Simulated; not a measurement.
# ZrO2: the gap under strain

ZrO2, I4_1/amd, a = 4.013 Å, c = 10.696 Å. This isn't the usual stable structure of the compound. The program: r2SCAN, PAW, 500 eV, Γ-centred 6×6×2 mesh on 12 atoms, Gaussian smearing 0.02 eV; no spin polarisation. Series: biaxial strain in the a-b plane, c and atoms relaxed; x is the strain in per cent. The gap is sought over the whole zone.

| x (%) | gap y (eV) |
| --- | --- |
| -4.5 | ? |
| -3.0 | 4.853 |
| -1.5 | 4.695 |
| 0.0 | 4.494 |
| 1.5 | 4.299 |
| 3.0 | 4.114 |
| 4.5 | 3.946 |

Problem. Fit y = E0 + c1 x + c2 x² to the other rows, give the deformation potential for this strain, and predict the missing gap.

Solution. Least squares on the rows shown. y = 4.4920 − 0.12346 x + 0.00011111 x². The deformation potential is 100 c1 = -12.35 eV per unit strain. With a term in x³ added, the coefficient of x becomes -0.1317, 7 % more, which shows how far this figure hangs on the form. At x = -4.5 the fit asked for gives 5.050 eV. The run gave 5.002 eV, so the fit is 0.048 eV too high, 4.5 % of the span of the series, against an rms of 0.010 eV on the fitted rows. The row lies outside the fitted range. With a term in x³ added, a fit to the same known rows predicts 4.977 eV, a smaller miss on the other side. The records add, with no proof that it causes the miss: this run shares the points of its band edges only with the row at -3.0 %; in the others an edge lies at another point of the zone, so the fit mostly follows another valley.

Semilocal functionals give gaps under the measured ones; changes of the gap mostly carry over better.

Timing: 14 of the runs behind this (inputs of 12 atoms) needed 34 s to 2.8 min of wall time each (median 2 min), on one thread of Arm Neoverse V1. For example: r2SCAN single point, 34 s; r2SCAN cell relaxation (6 runs), 2.1 to 2.8 min each. Launch command: `dft run input.yaml --threads 1 --pin off --max-ram 2560MiB --backend cpu --events-out ev --progress --plain --runs-dir out`. Each time covers all that its run computed. The hosts were shared, and the program was a development build.
